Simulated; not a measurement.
An 18-atom cell of WSb2O6 (P2_1) from a materials database at its r2SCAN+rVV10 geometry, run in a PAW code at 2 levels of theory. No spin polarisation and no zero-point or thermal motion.

The r2SCAN input:
```yaml
crystal:
  lattice:
    - [5.5329229615, 0.0, -0.0165973289]
    - [0.0, 4.9223389454, 0.0]
    - [-1.0655922322, 0.0, 9.1747646811]
  atoms:
    - { symbol: Sb, position: [0.612034656, 0.9533494719, 0.1688693028] }
    - { symbol: Sb, position: [0.1138301271, 0.5449854731, 0.1667121209] }
    - { symbol: Sb, position: [0.387965344, 0.4533494719, 0.8311306972] }
    - { symbol: Sb, position: [0.8861698729, 0.0449854731, 0.8332878791] }
    - { symbol: W, position: [0.7576440696, 0.5402034268, 0.5094300283] }
    - { symbol: W, position: [0.2423559304, 0.0402034268, 0.4905699717] }
    - { symbol: O, position: [0.4576533429, 0.287699471, 0.441184854] }
    - { symbol: O, position: [0.9580919596, 0.2170567502, 0.4390326745] }
    - { symbol: O, position: [0.0419080404, 0.7170567502, 0.5609673255] }
    - { symbol: O, position: [0.5423466571, 0.787699471, 0.558815146] }
    - { symbol: O, position: [0.7619281695, 0.3455758188, 0.685248349] }
    - { symbol: O, position: [0.7344599454, 0.6428929436, 0.3120856076] }
    - { symbol: O, position: [0.2655400546, 0.1428929436, 0.6879143924] }
    - { symbol: O, position: [0.2380718305, 0.8455758188, 0.314751651] }
    - { symbol: O, position: [0.387982191, 0.6861964578, 0.0614058953] }
    - { symbol: O, position: [0.891290252, 0.8209531868, 0.066302396] }
    - { symbol: O, position: [0.612017809, 0.1861964578, 0.9385941047] }
    - { symbol: O, position: [0.108709748, 0.3209531868, 0.933697604] }
kpoints:
  mp_grid: { grid: [6, 6, 4] }
  band_path:
    path:
      - [0.0, 0.0, 0.0]
      - [0.0, 0.5, 0.0]
      - [0.0, 0.5, 0.5]
      - [0.0, 0.0, 0.5]
      - [-0.5, 0.0, 0.5]
      - [-0.5, 0.5, 0.5]
      - [-0.5, 0.5, 0.0]
      - [-0.5, 0.0, 0.0]
    npoints: 1
hamiltonian:
  xc: r2scan
scf:
  occupations: { method: fixed }
  n_extra_bands: 8
output:
  forces: true
  stress: true
  eigenvalues: true
```

Main results, then, where recorded, the levels near the gap in eV from the Fermi energy (columns number the bands from 0), one row a point of the path (Γ, Z, D, B, A, E, C₂, Y₂):
```
Crystal: 18 atoms, lattice volume = 249.787 Å³
Symmetry: 2 space group operations
Space group: P21 (ITA 4)
```
```
Basis set: ecut = 500 eV, 6357 PW (Γ)
k-points: 56 of 144 (time reversal used)
SCF 1 converged in 9 iterations: F = -53615.808320 eV  dr2 = 4.77e-8
Free energy (F): -53615.808320 eV
Fermi energy:    8.419366 eV
--- Forces (eV/Å), atoms counted from 1 ---
  atom   1  Sb      0.00840    -0.05200    -0.02990
  atom   2  Sb      0.01035      0.05233    -0.02769
  atom   3  Sb    -0.00840    -0.05200      0.02990
  atom   4  Sb    -0.01035      0.05233      0.02769
  atom   5  W       0.00081      0.02344      0.01245
  atom   6  W     -0.00081      0.02344    -0.01245
  atom   7  O     -0.02233    -0.02635      0.01055
  atom   8  O       0.03447    -0.00775      0.01017
  atom   9  O     -0.03447    -0.00775    -0.01017
  atom  10  O       0.02233    -0.02635    -0.01055
  atom  11  O       0.00495      0.01062    -0.01168
  atom  12  O     -0.00214      0.00163      0.01777
  atom  13  O       0.00214      0.00163    -0.01777
  atom  14  O     -0.00495      0.01062      0.01168
  atom  15  O     -0.00370      0.00618      0.01791
  atom  16  O     -0.00345    -0.00810      0.01577
  atom  17  O       0.00370      0.00618    -0.01791
  atom  18  O       0.00345    -0.00810    -0.01577
--- Stress (GPa, compression-positive) ---
        1.314264       0.000000       0.041666
        0.000000       1.326782       0.000000
        0.041670       0.000000       1.233541
  P = ⅓ Tr σ = 1.2915 GPa (12.915 kbar)
```
```tsv
band_77	band_78	band_79	band_80	band_81	band_82
-0.808	-0.572	0.000	1.955	2.833	2.868
-0.814	-0.402	-0.402	3.104	3.104	3.204
-1.013	-0.415	-0.415	3.053	3.053	3.332
-0.659	-0.361	-0.282	1.932	2.769	3.161
-1.325	-0.416	-0.268	2.968	3.122	3.223
-1.055	-0.153	-0.153	2.530	2.530	3.421
-0.819	-0.519	-0.519	2.703	2.703	3.428
-1.141	-0.566	-0.463	2.944	3.009	3.150
```

The r2SCAN gap is indirect, 1.93 eV (Γ to B), below the direct gap of 1.96 eV at Γ.

HSE06. Against the first input these blocks differ (the band path and keys that only write files left aside):
```yaml
kpoints:
  mp_grid: { grid: [4, 4, 2] }
hamiltonian:
  xc: hse06
```

```
Basis set: ecut = 420 eV, 4877 PW (Γ)
k-points: 18 of 32 (time reversal used)
SCF 1 stopped early in 5 iterations: F = -53517.344656 eV  dr2 = 7.21e-5
Exchange kernel: α = 0.2500, screened, ω = 0.2079 Å⁻¹, Wigner–Seitz truncation, v(0) = 1044.9432 eV·Å³, q-mesh 4×4×2
SCF 2 stopped early in 9 iterations: F = -53532.309210 eV  dr2 = 6.52e-6
hybrid outer 1: dexx = +9.297e-2 eV, tail = 4.32e-4 eV
SCF 3 converged in 10 iterations: F = -53532.305143 eV  dr2 = 2.86e-10
hybrid outer 2: dexx = +1.831e-5 eV, tail = 2.34e-7 eV, Δε = 2.69e-3 eV, ΔF = 1.92e-2 eV/Å
SCF 4 converged in 3 iterations: F = -53532.305139 eV  dr2 = 1.01e-9
hybrid outer 3: dexx = +1.686e-8 eV, tail = 2.34e-9 eV, Δε = 8.80e-5 eV, ΔF = 6.69e-4 eV/Å
Free energy (F): -53532.305139 eV
Fermi energy:    8.017392 eV
--- Forces (eV/Å), atoms counted from 1 ---
  atom   1  Sb      0.05345    -0.31244    -0.16495
  atom   2  Sb      0.06500      0.33419    -0.16312
  atom   3  Sb    -0.05345    -0.31244      0.16495
  atom   4  Sb    -0.06500      0.33419      0.16312
  atom   5  W     -0.01329      0.24952      0.12448
  atom   6  W       0.01329      0.24952    -0.12448
  atom   7  O     -0.21968    -0.26907      0.14087
  atom   8  O       0.30268    -0.07811      0.13367
  atom   9  O     -0.30268    -0.07811    -0.13367
  atom  10  O       0.21968    -0.26907    -0.14087
  atom  11  O       0.04316      0.16813    -0.29081
  atom  12  O     -0.01632    -0.07335      0.32209
  atom  13  O       0.01632    -0.07335    -0.32209
  atom  14  O     -0.04316      0.16813      0.29081
  atom  15  O     -0.03107      0.04071      0.14386
  atom  16  O     -0.03222    -0.05957      0.12519
  atom  17  O       0.03107      0.04071    -0.14386
  atom  18  O       0.03222    -0.05957    -0.12519
--- Stress (GPa, compression-positive) ---
       -0.217491       0.000000       0.339417
        0.000000       0.112717       0.000000
        0.339417       0.000000      -0.715172
  P = ⅓ Tr σ = -0.2733 GPa (-2.733 kbar)
```
```tsv
band_77	band_78	band_79	band_80	band_81	band_82
-0.839	-0.647	0.000	2.593	3.520	3.556
-0.900	-0.466	-0.466	3.837	3.837	3.921
-1.115	-0.476	-0.476	3.781	3.781	4.070
-0.768	-0.347	-0.322	2.569	3.456	3.889
-1.513	-0.479	-0.319	3.695	3.836	3.953
-1.207	-0.183	-0.183	3.205	3.205	4.178
-0.880	-0.574	-0.574	3.388	3.388	4.185
-1.300	-0.637	-0.545	3.628	3.745	3.856
```

The HSE06 gap is indirect, 2.57 eV (Γ to B), below the direct gap of 2.59 eV at Γ. The mean pressure at these positions is -0.3 GPa, compression counted positive. The stress of a hybrid is loosely converged here.

Small level splittings and stresses of the hybrids carry the error of their coarser meshes.

Totals of different functionals can't be compared.

No spin-orbit coupling is included; it can move band edges with weight on the heavy atoms by tenths of an eV.

The meshes of the hybrids are coarse, so their gaps aren't converged to the digits shown.

Timing: 5 timed runs behind this (inputs of 18 atoms) took 4.1 to 60 s of wall time each (median 30 s), on one NVIDIA H100 GPU, with 4 threads of AMD EPYC 7R13 (Zen 3). Among them: r2SCAN single point, 4.5 s; r2SCAN+rVV10 relaxation, 30 s; HSE06 single point, 60 s. The times give a sense of scale, and aren't a controlled comparison. The hosts were shared, so the times are rough. The program was a development build.
